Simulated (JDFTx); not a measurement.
Here is a JDFTx 1.7.0 (patched build) calculation.

File bands.in:

```
lattice \
    0.0000000000     5.1967468427     5.1967468427 \
    5.1967468427     0.0000000000     5.1967468427 \
    5.1967468427     5.1967468427     0.0000000000
coords-type Lattice
ion Ba     0.0000000000     0.0000000000     0.0000000000 1
ion O      0.5000000000     0.5000000000     0.5000000000 1

ion-species pseudo/Ba.upf
ion-species pseudo/O.upf
elec-cutoff 42 336
elec-ex-corr gga-PBE
elec-smearing Fermi 0.0018374661
elec-n-bands 28
spintype spin-orbit
electronic-minimize nIterations 30 energyDiffThreshold 1e-06
davidson-band-ratio 1.3
forces-output-coords Cartesian
include path.kpoints
symmetries none
fix-electron-density run.$VAR

dump-name bands.$VAR
dump End Ecomponents EigStats BandEigs Kpoints Forces
```

File path.kpoints:

```
kpoint +0.0000000000 +0.0000000000 +0.0000000000 0.020000000000
kpoint +0.0714285714 +0.0000000000 +0.0714285714 0.020000000000
kpoint +0.1428571429 +0.0000000000 +0.1428571429 0.020000000000
kpoint +0.2142857143 +0.0000000000 +0.2142857143 0.020000000000
kpoint +0.2857142857 +0.0000000000 +0.2857142857 0.020000000000
kpoint +0.3571428571 +0.0000000000 +0.3571428571 0.020000000000
kpoint +0.4285714286 +0.0000000000 +0.4285714286 0.020000000000
kpoint +0.5000000000 +0.0000000000 +0.5000000000 0.020000000000
kpoint +0.5000000000 +0.0833333333 +0.5833333333 0.020000000000
kpoint +0.5000000000 +0.1666666667 +0.6666666667 0.020000000000
kpoint +0.5000000000 +0.2500000000 +0.7500000000 0.020000000000
kpoint +0.4375000000 +0.3125000000 +0.7500000000 0.020000000000
kpoint +0.3750000000 +0.3750000000 +0.7500000000 0.020000000000
kpoint +0.3281250000 +0.3281250000 +0.6562500000 0.020000000000
kpoint +0.2812500000 +0.2812500000 +0.5625000000 0.020000000000
kpoint +0.2343750000 +0.2343750000 +0.4687500000 0.020000000000
kpoint +0.1875000000 +0.1875000000 +0.3750000000 0.020000000000
kpoint +0.1406250000 +0.1406250000 +0.2812500000 0.020000000000
kpoint +0.0937500000 +0.0937500000 +0.1875000000 0.020000000000
kpoint +0.0468750000 +0.0468750000 +0.0937500000 0.020000000000
kpoint +0.0000000000 +0.0000000000 +0.0000000000 0.020000000000
kpoint +0.0833333333 +0.0833333333 +0.0833333333 0.020000000000
kpoint +0.1666666667 +0.1666666667 +0.1666666667 0.020000000000
kpoint +0.2500000000 +0.2500000000 +0.2500000000 0.020000000000
kpoint +0.3333333333 +0.3333333333 +0.3333333333 0.020000000000
kpoint +0.4166666667 +0.4166666667 +0.4166666667 0.020000000000
kpoint +0.5000000000 +0.5000000000 +0.5000000000 0.020000000000
kpoint +0.5250000000 +0.4500000000 +0.5250000000 0.020000000000
kpoint +0.5500000000 +0.4000000000 +0.5500000000 0.020000000000
kpoint +0.5750000000 +0.3500000000 +0.5750000000 0.020000000000
kpoint +0.6000000000 +0.3000000000 +0.6000000000 0.020000000000
kpoint +0.6250000000 +0.2500000000 +0.6250000000 0.020000000000
kpoint +0.5625000000 +0.2500000000 +0.6875000000 0.020000000000
kpoint +0.5000000000 +0.2500000000 +0.7500000000 0.020000000000
kpoint +0.5000000000 +0.2916666667 +0.7083333333 0.020000000000
kpoint +0.5000000000 +0.3333333333 +0.6666666667 0.020000000000
kpoint +0.5000000000 +0.3750000000 +0.6250000000 0.020000000000
kpoint +0.5000000000 +0.4166666667 +0.5833333333 0.020000000000
kpoint +0.5000000000 +0.4583333333 +0.5416666667 0.020000000000
kpoint +0.5000000000 +0.5000000000 +0.5000000000 0.020000000000
kpoint +0.4791666667 +0.4791666667 +0.5416666667 0.020000000000
kpoint +0.4583333333 +0.4583333333 +0.5833333333 0.020000000000
kpoint +0.4375000000 +0.4375000000 +0.6250000000 0.020000000000
kpoint +0.4166666667 +0.4166666667 +0.6666666667 0.020000000000
kpoint +0.3958333333 +0.3958333333 +0.7083333333 0.020000000000
kpoint +0.3750000000 +0.3750000000 +0.7500000000 0.020000000000
kpoint +0.6250000000 +0.2500000000 +0.6250000000 0.020000000000
kpoint +0.5833333333 +0.1666666667 +0.5833333333 0.020000000000
kpoint +0.5416666667 +0.0833333333 +0.5416666667 0.020000000000
kpoint +0.5000000000 +0.0000000000 +0.5000000000 0.020000000000
```

Potentials or basis: PseudoDojo-FR-PBE-0.4-standard.

Run with:

```sh
$ jdftx -c 1 -i bands.in -o bands.out
```

Predict the band gap along the path.

1.89 eV, direct.

Levels at the corners of the path, in eV from the valence-band top:
```csv
point,band 13,band 14,band 15,band 16,band 17,band 18,band 19,band 20
Γ,-0.45,-0.45,-0.45,-0.45,3.61,3.61,4.62,4.62
X,-0.18,-0.18,0.00,0.00,1.89,1.89,6.04,6.04
W,-0.38,-0.38,-0.17,-0.17,4.54,4.54,4.55,4.55
K,-0.85,-0.85,-0.19,-0.19,3.34,3.34,6.54,6.54
Γ,-0.45,-0.45,-0.45,-0.45,3.61,3.61,4.62,4.62
L,-1.62,-1.62,-1.61,-1.61,4.91,4.91,7.13,7.13
U,-0.85,-0.85,-0.19,-0.19,3.34,3.34,6.54,6.54
W,-0.38,-0.38,-0.17,-0.17,4.54,4.54,4.55,4.55
L,-1.62,-1.62,-1.61,-1.61,4.91,4.91,7.13,7.13
K,-0.85,-0.85,-0.19,-0.19,3.34,3.34,6.54,6.54
U,-0.85,-0.85,-0.19,-0.19,3.34,3.34,6.54,6.54
X,-0.18,-0.18,0.00,0.00,1.89,1.89,6.04,6.04
```

Cost: the PBE band structure with spin-orbit coupling behind this (2 atoms in its input) took 66 s of wall time on one thread of Intel Xeon 6975P-C (Granite Rapids). The host was shared with other jobs, which can slow a run.
